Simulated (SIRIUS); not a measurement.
# SiF4 in SIRIUS: the effect of functional

The system is SiF4.

```
Si F
1.0
    -2.67526    2.67036    2.71876
     2.70237   -2.65545    2.73097
     2.67801    2.65820   -2.70385
Si F
1 4
Direct
  0.01900 0.00634 0.97946
  0.32750 0.34149 0.32796
  0.64654 0.99518 0.99543
  0.99511 0.94608 0.63028
  0.01185 0.71091 0.06687
```

The cell isn't the ideal one: all atoms moved at random.

Alike in all runs:

```yaml
Program: SIRIUS 7.12.0
Task: single point
Potentials_or_basis: PseudoDojo 0.4.1 PBE standard (scalar relativistic)
Cutoff: 1152 eV
Density_cutoff: 4606 eV
k_mesh: 3 × 3 × 3
Occupations: fermi-dirac, width 0.05 eV
Spin: no spin polarisation
```

```tsv
functional	gap on the mesh (eV)	pressure (GPa)	largest force (eV/Å)
LDA	6.50	-1.0	5.74
PBEsol	?	?	?
RPBE	6.99	3.2	5.72
revPBE	7.03	3.0	5.72
BLYP	6.84	3.1	5.65
PW91	6.87	1.7	5.71
AM05	6.87	1.3	5.78
B97-D	7.27	1.8	5.67
WC	6.87	0.9	5.75
xPBE	6.89	2.4	5.69
```

**Question.** What does the run with functional PBEsol give?

**Answer.** gap on the mesh 6.75 eV; pressure 0.6 GPa; largest force 5.75 eV/Å.

Caveats: all runs use coarse meshes; the potentials were made for another functional, which shifts forces and pressure; an odd mesh through Γ misses points on the zone boundary, where band edges often lie.

Runs at the PBE level aren't shown here.

Timing: 10 timed runs behind this (inputs of 5 atoms) took 38 to 41 s of wall time each (median 39 s), on 4 threads of Intel Xeon Platinum 8175M (Skylake/Cascade Lake). Among them: LDA single point, 38 s; BLYP single point, 39 s; WC single point, 39 s; RPBE single point, 40 s; revPBE single point, 40 s; PW91 single point, 41 s. Each time covers all that its run computed. The hosts were shared with other jobs.
